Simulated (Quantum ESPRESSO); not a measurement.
# TiRh (Pm-3m) in Quantum ESPRESSO: further runs

The runs below take TiRh through relaxation of the atoms, with PBEsol.

Program: Quantum ESPRESSO 7.5. These are calculated values, not measurements. Logs are shortened: lines on timing, memory, paths and dates and some standing lists are left out, and cuts for length are marked.

### 1 Starting point

The structure is cubic, space group Pm-3m (No. 221). The conventional cell has a = 3.115 Å, b = 3.115 Å, c = 3.115 Å, α = 90.00°, β = 90.00°, γ = 90.00°. Rh (site symmetry m-3m) has 8 Ti at 2.70 Å as nearest neighbours. Ti (site symmetry m-3m) has 8 Rh at 2.70 Å as nearest neighbours.

The cell comes from a database or a generator and needn't be the stable form of this composition.

### 2 Relaxation of the atoms, PBEsol, 13.93 Å³/atom

pw.in reads:

```
&CONTROL
  calculation = 'relax'
  prefix = 'pwscf'
  outdir = './tmp'
  pseudo_dir = './pseudo'
  tprnfor = .true.
  tstress = .true.
  disk_io = 'low'
  nstep = 40
  forc_conv_thr = 0.0004
  etot_conv_thr = 1d-05
/
&SYSTEM
  ibrav = 0
  nat = 2
  ntyp = 2
  ecutwfc = 45
  ecutrho = 360
  nbnd = 21
  occupations = 'smearing'
  smearing = 'fd'
  degauss = 0.00367493
/
&ELECTRONS
  conv_thr = 4d-10
  electron_maxstep = 120
  mixing_beta = 0.5
/
&IONS
  ion_dynamics = 'bfgs'
/
ATOMIC_SPECIES
Rh   102.9055 rh_pbesol_v1.4.uspp.F.UPF
Ti    47.8670 ti_pbesol_v1.4.uspp.F.UPF
CELL_PARAMETERS bohr
   5.6514034588    0.0000000000    0.0000000000
   0.0000000000    5.6514034588    0.0000000000
   0.0000000000    0.0000000000    5.8868786029
ATOMIC_POSITIONS bohr
Rh     0.0000000000    0.0000000000    0.0000000000
Ti     2.8257017294    2.8257017294    2.9434393014
K_POINTS automatic
9 9 9 0 0 0
```

Potentials or basis: GBRV 1.5 PBEsol.

Command:

```sh
$ OMP_NUM_THREADS=1 mpirun -n 2 pw.x -nk 2 -in pw.in > pw.out
```

pw.out:

```text
This program is part of the open-source Quantum ESPRESSO suite
     for quantum simulation of materials; please cite
[... 6 lines left out ...]
     using ibrav=0 with symmetry is DISCOURAGED, use correct ibrav instead

     K-points division:     npool     =       2
     Subspace diagonalization in iterative solution of the eigenvalue problem:
     a serial algorithm will be used

     G-vector sticks info
     --------------------
     sticks:   dense  smooth     PW     G-vecs:    dense   smooth      PW
     Sum         917     457    145                21607     7673    1359

     Using Slab Decomposition

     bravais-lattice index     =            0
     lattice parameter (alat)  =       5.6514  a.u.
     unit-cell volume          =     188.0173 (a.u.)^3
     number of atoms/cell      =            2
     number of atomic types    =            2
     number of electrons       =        27.00
     number of Kohn-Sham states=           21
     kinetic-energy cutoff     =      45.0000  Ry
     charge density cutoff     =     360.0000  Ry
     scf convergence threshold =      4.0E-10
     mixing beta               =       0.5000
     number of iterations used =            8  plain     mixing
     energy convergence thresh.=      1.0E-05
     force convergence thresh. =      4.0E-04
     Exchange-correlation= SLA  PW   PSX  PSC
                           (   1   4  10   8   0   0   0)
     nstep                     =           40

     celldm(1)=   5.651403  celldm(2)=   0.000000  celldm(3)=   0.000000
     celldm(4)=   0.000000  celldm(5)=   0.000000  celldm(6)=   0.000000

     crystal axes: (cart. coord. in units of alat)
               a(1) = (   1.000000   0.000000   0.000000 )
               a(2) = (   0.000000   1.000000   0.000000 )
               a(3) = (   0.000000   0.000000   1.041667 )

     reciprocal axes: (cart. coord. in units 2 pi/alat)
               b(1) = (  1.000000  0.000000  0.000000 )
               b(2) = (  0.000000  1.000000  0.000000 )
               b(3) = (  0.000000  0.000000  0.960000 )

     PseudoPot. # 1 for Rh read from file:
     rh_pbesol_v1.4.uspp.F.UPF
     Pseudo is Ultrasoft + core correction, Zval = 15.0
     Generated by new atomic code, or converted to UPF format
     Using radial grid of  969 points,  7 beta functions with:
                l(1) =   0
                l(2) =   0
                l(3) =   1
                l(4) =   1
                l(5) =   2
                l(6) =   2
                l(7) =   2
     Q(r) pseudized with  8 coefficients,  rinner =    1.200   1.200   1.200
                                                       1.200   1.200

     PseudoPot. # 2 for Ti read from file:
     ti_pbesol_v1.4.uspp.F.UPF
     Pseudo is Ultrasoft + core correction, Zval = 12.0
     Generated by new atomic code, or converted to UPF format
     Using radial grid of  851 points,  6 beta functions with:
                l(1) =   0
                l(2) =   0
                l(3) =   1
                l(4) =   1
                l(5) =   2
                l(6) =   2
     Q(r) pseudized with  6 coefficients,  rinner =    1.000   1.000   1.000
                                                       1.000   1.000

     atomic species   valence    mass     pseudopotential
     Rh               15.00   102.90550     Rh( 1.00)
     Ti               12.00    47.86700     Ti( 1.00)

     16 Sym. Ops., with inversion, found

   Cartesian axes

     site n.     atom                  positions (alat units)
         1        Rh     tau(   1) = (   0.0000000   0.0000000   0.0000000  )
         2        Ti     tau(   2) = (   0.5000000   0.5000000   0.5208333  )

     number of k points=    75  Fermi-Dirac smearing, width (Ry)=  0.0037
                       cart. coord. in units 2pi/alat
        k(    1) = (   0.0000000   0.0000000   0.0000000), wk =   0.0027435
        k(    2) = (   0.0000000   0.0000000   0.1066667), wk =   0.0054870
        k(    3) = (   0.0000000   0.0000000   0.2133333), wk =   0.0054870
        k(    4) = (   0.0000000   0.0000000   0.3200000), wk =   0.0054870
        k(    5) = (   0.0000000   0.0000000   0.4266667), wk =   0.0054870
        k(    6) = (   0.0000000   0.1111111   0.0000000), wk =   0.0109739
[... 67 lines left out ...]
        k(   74) = (   0.4444444   0.4444444   0.3200000), wk =   0.0219479
        k(   75) = (   0.4444444   0.4444444   0.4266667), wk =   0.0219479

     Dense  grid:    21607 G-vectors     FFT dimensions: (  36,  36,  36)

     Smooth grid:     7673 G-vectors     FFT dimensions: (  25,  25,  25)

     Check: negative core charge=   -0.000007

     Initial potential from superposition of free atoms

     starting charge      25.4999, renormalised to      27.0000

     negative rho (up, down):  5.707E-02 0.000E+00
     Starting wfcs are   22 randomized atomic wfcs

     Self-consistent Calculation

     iteration #  1     ecut=    45.00 Ry     beta= 0.50
     Davidson diagonalization with overlap
     ethr =  1.00E-02,  avg # of iterations =  2.6

     negative rho (up, down):  6.221E-02 0.000E+00

     total energy              =    -286.48165757 Ry
     estimated scf accuracy    <       7.14421517 Ry

     iteration #  2     ecut=    45.00 Ry     beta= 0.50
     Davidson diagonalization with overlap
     ethr =  1.00E-02,  avg # of iterations =  2.4

     negative rho (up, down):  6.028E-02 0.000E+00

     total energy              =    -290.08939045 Ry
     estimated scf accuracy    <      11.56527091 Ry

     iteration #  3     ecut=    45.00 Ry     beta= 0.50
     Davidson diagonalization with overlap
     ethr =  1.00E-02,  avg # of iterations =  2.0

     negative rho (up, down):  5.938E-02 0.000E+00

     total energy              =    -290.52950991 Ry
     estimated scf accuracy    <       2.12836967 Ry

     iteration #  4     ecut=    45.00 Ry     beta= 0.50
     Davidson diagonalization with overlap
     ethr =  7.88E-03,  avg # of iterations =  1.0

     negative rho (up, down):  5.749E-02 0.000E+00

     total energy              =    -290.26188802 Ry
     estimated scf accuracy    <       1.01084577 Ry

     iteration #  5     ecut=    45.00 Ry     beta= 0.50
     Davidson diagonalization with overlap
     ethr =  3.74E-03,  avg # of iterations =  1.5

     negative rho (up, down):  5.755E-02 0.000E+00

     total energy              =    -290.40463756 Ry
     estimated scf accuracy    <       0.06916381 Ry
[... 46 lines left out ...]
     iteration # 11     ecut=    45.00 Ry     beta= 0.50
     Davidson diagonalization with overlap
     ethr =  1.39E-07,  avg # of iterations =  1.1

     negative rho (up, down):  5.694E-02 0.000E+00

     total energy              =    -290.41273840 Ry
     estimated scf accuracy    <       0.00000774 Ry

     iteration # 12     ecut=    45.00 Ry     beta= 0.50
     Davidson diagonalization with overlap
     ethr =  2.87E-08,  avg # of iterations =  1.0

     negative rho (up, down):  5.694E-02 0.000E+00

     total energy              =    -290.41273851 Ry
     estimated scf accuracy    <       0.00000100 Ry

     iteration # 13     ecut=    45.00 Ry     beta= 0.50
     Davidson diagonalization with overlap
     ethr =  3.71E-09,  avg # of iterations =  1.2

     negative rho (up, down):  5.694E-02 0.000E+00

     total energy              =    -290.41273861 Ry
     estimated scf accuracy    <          1.9E-09 Ry

     iteration # 14     ecut=    45.00 Ry     beta= 0.50
     Davidson diagonalization with overlap
     ethr =  7.19E-12,  avg # of iterations =  4.3

     negative rho (up, down):  5.695E-02 0.000E+00

     End of self-consistent calculation

          k = 0.0000 0.0000 0.0000 (   957 PWs)   bands (ev):

   -37.6148 -27.3494 -27.3494 -27.3479 -13.8723 -13.8347 -13.8347  11.6857
    13.8098  13.8423  16.9310  16.9310  17.2134  20.2299  20.6373  22.3013
    22.3603  22.3603  27.8209  29.0951  29.0951

          k = 0.0000 0.0000 0.1067 (   949 PWs)   bands (ev):

   -37.6133 -27.3563 -27.3482 -27.3482 -13.8995 -13.8348 -13.8348  11.9296
    13.9482  13.9759  16.9138  16.9138  17.2746  20.0249  20.6731  21.9940
    21.9940  22.2002  26.9472  29.7462  29.7462

          k = 0.0000 0.0000 0.2133 (   949 PWs)   bands (ev):

   -37.6094 -27.3774 -27.3451 -27.3451 -13.9680 -13.8351 -13.8351  12.6100
    14.2475  14.4257  16.8774  16.8774  17.4406  19.4815  20.7180  21.2280
    21.2280  21.9344  25.1334  31.3585  31.3585

          k = 0.0000 0.0000 0.3200 (   952 PWs)   bands (ev):

   -37.6049 -27.4012 -27.3415 -27.3415 -14.0450 -13.8354 -13.8354  13.5339
    14.6690  15.0326  16.8511  16.8511  17.6538  18.7930  20.5136  20.5136
    20.5345  21.6095  23.4779  33.4473  33.4473

          k = 0.0000 0.0000 0.4267 (   956 PWs)   bands (ev):

   -37.6020 -27.4167 -27.3392 -27.3392 -14.0948 -13.8356 -13.8356  14.2491
    15.0291  15.5977  16.8444  16.8444  17.8122  18.2643  19.9628  20.0979
    20.0979  21.3792  22.7175  35.6183  35.6183

          k = 0.0000 0.1111 0.0000 (   952 PWs)   bands (ev):

   -37.6118 -27.3638 -27.3476 -27.3460 -13.8726 -13.8716 -13.8337  11.9525
    13.9368  14.0267  16.8756  17.0052  17.1531  20.1958  20.5556  21.8786
    21.9182  22.2413  28.1141  28.6059  29.7938

          k = 0.0000 0.1111 0.1067 (   955 PWs)   bands (ev):

   -37.6101 -27.3634 -27.3541 -27.3464 -13.8994 -13.8703 -13.8335  12.1850
    14.0724  14.1556  16.8405  16.8660  17.3042  20.0630  20.5775  21.4964
    21.5323  22.3494  27.5809  28.8000  30.3237

          k = 0.0000 0.1111 0.2133 (   957 PWs)   bands (ev):

   -37.6059 -27.3773 -27.3598 -27.3434 -13.9650 -13.8688 -13.8329  12.8263
    14.3649  14.5851  16.7282  16.7650  17.4562  19.6478  20.5998  20.8865
    20.9163  22.2183  25.6729  30.2175  31.7299
[... 373 lines left out ...]
          k = 0.4444 0.4444 0.0000 (   976 PWs)   bands (ev):

   -37.5557 -27.4728 -27.4716 -27.3194 -14.0766 -14.0732 -13.8344  13.8136
    14.0988  15.3756  15.4349  18.3982  19.5120  20.4597  20.7141  21.0903
    22.4678  22.6396  22.6398  29.0308  30.3219

          k = 0.4444 0.4444 0.1067 (   966 PWs)   bands (ev):

   -37.5534 -27.4709 -27.4700 -27.3296 -14.0778 -14.0750 -13.8582  13.9592
    14.3539  15.3561  15.4073  18.3466  19.2883  20.0725  20.2267  21.1833
    22.2878  23.2445  23.7332  28.9613  30.2667

          k = 0.4444 0.4444 0.2133 (   970 PWs)   bands (ev):

   -37.5477 -27.4663 -27.4659 -27.3553 -14.0807 -14.0795 -13.9180  14.3306
    15.0654  15.3166  15.3675  18.1372  18.5764  19.5483  19.7903  21.4460
    22.2470  24.6675  25.2625  28.8040  30.1576

          k = 0.4444 0.4444 0.3200 (   963 PWs)   bands (ev):

   -37.5412 -27.4612 -27.4610 -27.3844 -14.0846 -14.0840 -13.9854  14.7571
    15.2821  15.2926  16.1799  17.7516  17.9074  19.2077  19.4678  21.8026
    22.2586  26.1591  26.9614  28.7073  29.9770

          k = 0.4444 0.4444 0.4267 (   959 PWs)   bands (ev):

   -37.5370 -27.4581 -27.4576 -27.4034 -14.0879 -14.0861 -14.0291  15.0600
    15.2370  15.2931  17.2859  17.4464  17.5505  18.8982  19.1060  22.0849
    22.2717  27.4469  28.6455  28.7078  28.8883

     the Fermi energy is    19.6311 ev

!    total energy              =    -290.41273862 Ry
     estimated scf accuracy    <          5.7E-11 Ry
     smearing contrib. (-TS)   =      -0.00156292 Ry
     internal energy E=F+TS    =    -290.41117570 Ry

     The total energy is F=E-TS. E is the sum of the following terms:
     one-electron contribution =     -56.50268587 Ry
     hartree contribution      =      47.03933273 Ry
     xc contribution           =     -47.80881553 Ry
     ewald contribution        =    -233.13900703 Ry

     convergence has been achieved in  14 iterations

     negative rho (up, down):  5.695E-02 0.000E+00

     Forces acting on atoms (cartesian axes, Ry/au):

     atom    1 type  1   force =     0.00000000    0.00000000    0.00000000
     atom    2 type  2   force =     0.00000000    0.00000000    0.00000000

     Total force =     0.000000     Total SCF correction =     0.000000

     Computing stress (Cartesian axis) and pressure

     negative rho (up, down):  5.695E-02 0.000E+00
          total   stress  (Ry/bohr**3)                   (kbar)     P=       87.55
   0.00047047   0.00000000   0.00000000           69.21        0.00        0.00
   0.00000000   0.00047047   0.00000000            0.00       69.21        0.00
   0.00000000   0.00000000   0.00084450            0.00        0.00      124.23

     BFGS Geometry Optimization
     Energy error            =      0.0E+00 Ry
     Gradient error          =      0.0E+00 Ry/Bohr

     bfgs converged in   1 scf cycles and   0 bfgs steps
     (criteria: energy <  1.0E-05 Ry, force <  4.0E-04 Ry/Bohr)

     End of BFGS Geometry Optimization

     Final energy             =    -290.4127386154 Ry
Begin final coordinates

ATOMIC_POSITIONS (bohr)
Rh               0.0000000000        0.0000000000        0.0000000000
Ti               2.8257017294        2.8257017294        2.9434393014
End final coordinates

=------------------------------------------------------------------------------=
   JOB DONE.
=------------------------------------------------------------------------------=
```

Wall time 16 s (2 MPI ranks of Arm Neoverse V2, shared host); peak memory 0.28 GiB.

What came out:

| Item | Value |
| --- | --- |
| Free energy | -3951.2666 eV |
| Pressure after relaxing | 8.8 GPa |
| Band gap on the k mesh | none (metal or under the smearing width) |

Caveat: the relaxation stopped at its first step, so nothing moved.

### 3 Relaxation of the atoms, PBEsol, 14.52 Å³/atom

Edit pw.in of step 2 so:

```diff
@@ -35,4 +35,4 @@
 CELL_PARAMETERS bohr
-   5.6514034588    0.0000000000    0.0000000000
-   0.0000000000    5.6514034588    0.0000000000
+   5.7691410308    0.0000000000    0.0000000000
+   0.0000000000    5.7691410308    0.0000000000
    0.0000000000    0.0000000000    5.8868786029
@@ -40,3 +40,3 @@
 Rh     0.0000000000    0.0000000000    0.0000000000
-Ti     2.8257017294    2.8257017294    2.9434393014
+Ti     2.8845705154    2.8845705154    2.9434393014
 K_POINTS automatic
```

Potentials or basis: GBRV 1.5 PBEsol.

Command:

```sh
$ OMP_NUM_THREADS=1 mpirun -n 2 pw.x -nk 2 -in pw.in > pw.out
```

It took 17 s on 2 MPI ranks of Arm Neoverse V2, shared host; peak memory 0.28 GiB.

Results (log left out):

| Property | Result |
| --- | --- |
| Free energy | -3951.2846 eV |
| Pressure after relaxing | -0.4 GPa |
| Band gap on the k mesh | none (metal or under the smearing width) |

Caveat: the relaxation stopped at its first step, so nothing moved.
